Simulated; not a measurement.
# One structure, 3 elements: AlB3N4, AlGa3N4, AlIn3N4

Plane-wave DFT with scalar-relativistic PAW potentials, cutoff 420 eV, Γ-centred meshes chosen by cell and gap, Gaussian smearing with energies taken to zero width. Every cell was relaxed (cell and atoms) in a run of its own, within the symmetry of its start. Functional: PBEsol.

All members share space group Pm and the same sites; only the element on one set of sites changes (B, Ga, In). Members needn't be the stable form of their composition. Energies over the elements, where given, are against the elements' standard states in the same functional (H₂, N₂, O₂ and halogens uncorrected, Hg as a solid). The first member:

Space group Pm (No. 6). a = 4.402 Å, b = 2.679 Å, c = 4.729 Å, α = 90.00°, β = 90.30°, γ = 90.00°
| atom | site | symmetry | x | y | z |
| --- | --- | --- | --- | --- | --- |
| Al | 1b | m | 0.9999 | 0.5000 | 0.3338 |
| B | 1b | m | 0.4956 | 0.5000 | 0.6765 |
| B | 1a | m | 0.4874 | 0.0000 | 0.1592 |
| B | 1a | m | 0.0083 | 0.0000 | 0.8368 |
| N | 1b | m | 0.1371 | 0.5000 | 0.6951 |
| N | 1a | m | 0.1434 | 0.0000 | 0.1284 |
| N | 1a | m | 0.6323 | 0.0000 | 0.8337 |
| N | 1b | m | 0.5835 | 0.5000 | 0.3365 |

| compound | V (Å³/atom) | a (Å) | b (Å) | c (Å) | gap on mesh (eV) | energy over elements (eV/atom) |
| --- | --- | --- | --- | --- | --- | --- |
| AlB3N4 | 6.97 | 4.402 | 2.679 | 4.729 | 4.38 | -1.101 |
| AlIn3N4 | 14.09 | 5.548 | 3.412 | 5.953 | 0.37 | -0.316 |

Problem. Predict the member with Ga.

Solution. V (Å³/atom) 11.15, a (Å) 5.142, b (Å) 3.165, c (Å) 5.478, gap on mesh (eV) 2.36, energy over elements (eV/atom) -0.803. Interpolating linearly in period between B and In would give 11.72 Å³/atom (5.1 % too large) and a gap of 1.70 eV, with -0.578 eV/atom over the elements. Over the whole series the volume grows at each step down the group; the gap narrows; binding against the elements weakens.

Cost: 8 timed runs behind this took 0.42 to 84 s of wall time each (median 4.9 s), on 1 to 8 threads of various AMD EPYC and Arm Neoverse processors (where recorded). Launch command of the longest: `dft run input.yaml --threads 2 --pin off --max-ram 5120MiB --backend cpu --events-out ev --progress --plain --runs-dir out`. Some hosts were shared, and the program was a development build.
